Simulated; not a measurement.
Calculated with an electronic-structure code: Rb2HfF6, single run

The command:

```bash
dft run input.yaml --threads 1 --pin off --max-ram 2560MiB --backend cpu --events-out ev --progress --plain --runs-dir out
```

The input file (plane waves):

```yaml
crystal:
  lattice:
    - [6.189952, 0.0, 0.0]
    - [-3.094976, 5.360656, 0.0]
    - [0.0, 0.0, 4.858921]
  atoms:
    - { symbol: Hf, position: [0.0, 0.0, 0.0] }
    - { symbol: F, position: [0.167, 0.833, 0.206] }
    - { symbol: F, position: [0.167, 0.334, 0.206] }
    - { symbol: F, position: [0.666, 0.833, 0.206] }
    - { symbol: F, position: [0.833, 0.167, 0.794] }
    - { symbol: F, position: [0.334, 0.167, 0.794] }
    - { symbol: F, position: [0.833, 0.666, 0.794] }
    - { symbol: Rb, position: [0.3333, 0.6667, 0.691] }
    - { symbol: Rb, position: [0.6667, 0.3333, 0.309] }
  symmetry: { tolerance: 0.0003 }
kpoints:
  mp_grid: { grid: [4, 4, 4], shift: [0, 0, 0] }
magnetization:
  spin_polarized: false
scf:
  occupations: { method: fermi_dirac, width: 0.0532 }
hamiltonian:
  pseudopotentials: { kind: paw }
  xc: r2scan
basis:
  ecutwfc: 500
  ecutrho_ratio: 12
output:
  forces: true
  stress: true
  eigenvalues: true
  write_density: true
  write_potential: true
  elf: true
  volumetric_format: npy
```

Origin of the cell: a database entry, scaled a little.

Output (shortened):

```
Warning: the atoms were moved onto the symmetric positions of the space group found under crystal.symmetry.tolerance 3.0e-4 (fractional; no operation is sought that the atoms, as they stand i […]
Pseudopotentials: kind: paw
Pseudopotential: Hf, paw, valence charge 26, recommended cutoff 500 eV (meta_gga), Hf.paw
Pseudopotential: F, paw, valence charge 7, recommended cutoff 500 eV (meta_gga), F.paw
Pseudopotential: Rb, paw, valence charge 9, recommended cutoff 500 eV (meta_gga), Rb.paw
Functional definition: r2SCAN
  exchange = r2scan_x(k0 = k0, k1 = k1, a1 = a1)
  correlation = r2scan_c
Crystal: 9 atoms, lattice volume = 161.230 Å³
Basis set: ecut = 500 eV, 4085 PW (Γ), exchange–correlation on 320×320×256 points (64 copies of the dense FFT grid, shifted against one another)
Bands: 52, of which v1, the nominal top of the filled ones, is band 43 counted from 1 (42 counted from 0)
[… 12 lines left out …]
Initial density: superposition of atomic densities (neutral atoms: chi_scale 0, normalization atom), corrected by the library's trained network
Functional: x = r2scan, c = r2scan; τ floored in thin density (d = 2e-4 eV/Å³)
SCF iter   1: F=—  HF=-27162.990783 eV  Δρ=8.54e-3  dr2=1.13e-1  dr2_τ=2.71e-1  defer=12
SCF iter   2: F=—  HF=-27163.089259 eV  Δρ=3.83e-3  dr2=9.31e-3  dr2_τ=3.71e-3  defer=59
SCF iter   3: F=—  HF=-27163.090503 eV  Δρ=1.89e-3  dr2=2.58e-3  dr2_τ=5.14e-4  defer=59
SCF iter   4: F=—  HF=-27163.090576 eV  Δρ=2.83e-4  dr2=1.24e-4  dr2_τ=3.12e-5  defer=59
SCF iter   5: F=—  HF=-27163.090492 eV  Δρ=1.51e-4  dr2=2.76e-5  dr2_τ=3.05e-6  defer=59
SCF iter   6: F=—  HF=-27163.090427 eV  Δρ=2.85e-5  dr2=1.39e-6  dr2_τ=1.92e-7  defer=59
SCF iter   7: F=-27163.090427 eV  HF=-27163.090427 eV  Δρ=8.66e-6  dr2=8.88e-8  dr2_τ=1.59e-8
SCF 1 converged in 7 iterations: F = -27163.090427 eV  dr2 = 8.88e-8
SCF converged after 7 iterations
Free energy (F): -27163.090427 eV
Harris-Foulkes:  -27163.090427 eV  (|F-HF|=4.86e-8)
Internal energy: -27163.090427 eV  (E = F + TS)
E sigma→0 (E₀):  -27163.090427 eV
Fermi energy:    5.170656 eV
--- Per-component energies (eV) ---
  E_band       = -730.225819
  E_kinetic    = 2048.435568
  E_local      = -13438.255750  (includes V_loc(G=0)·N_el)
  E_nonlocal   = -467.577264
  E_hartree    = 5700.437348
  E_xc         = -1008.184878
  E_vxc        = -1293.488232  (∫ρ·V_xc dr)
  E_paw        = -13436.752608  (= ΣΔE_a)
  E_vpaw       = 936.416348  (= ΣTr[D̂ρ^β])
  E_aug_tail   = -0.000060  (compensation charges beyond the density's cutoff)
  E_vtau       = 83.366573  (kinetic-family band-sum trace: ∫τ·v_τ [+ j·A + Jᵃ·Aᵃ] dr)
  E_ewald      = -6561.032102
  E_core_change = -0.160682  (= ΣΔE_core)
  E_smearing   = -0.000000  (= −TS)
  Σ components = -27163.090427   (vs F -27163.090427, Δ=0.00e0)
--- Forces (eV/Å), atoms counted from 1 ---
  atom   1  Hf    -0.000000     0.000000     0.000000
  atom   2  F     -0.894100     0.516209     0.083092
  atom   3  F      0.000000    -1.032418     0.083092
  atom   4  F      0.894100     0.516209     0.083092
  atom   5  F      0.894100    -0.516209    -0.083092
  atom   6  F     -0.894100    -0.516209    -0.083092
  atom   7  F      0.000000     1.032418    -0.083092
  atom   8  Rb     0.000000     0.000000     0.057172
  atom   9  Rb     0.000000     0.000000    -0.057172
  max |Σ_I F_I| component: 2.21e-16 eV/Å
--- Stress (GPa, compression-positive) ---
       -5.326457       0.000000       0.000000
        0.000000      -5.326457       0.000000
       -0.000000       0.000000      -1.720622
  P = ⅓ Tr σ = -4.1245 GPa (-41.245 kbar)
```

Caveats: no spin-orbit coupling, though heavy elements are present.

Time: 33 s on 1 thread of Arm Neoverse V1, on a shared host, peak memory 2.3 GiB, from the program's own first density.
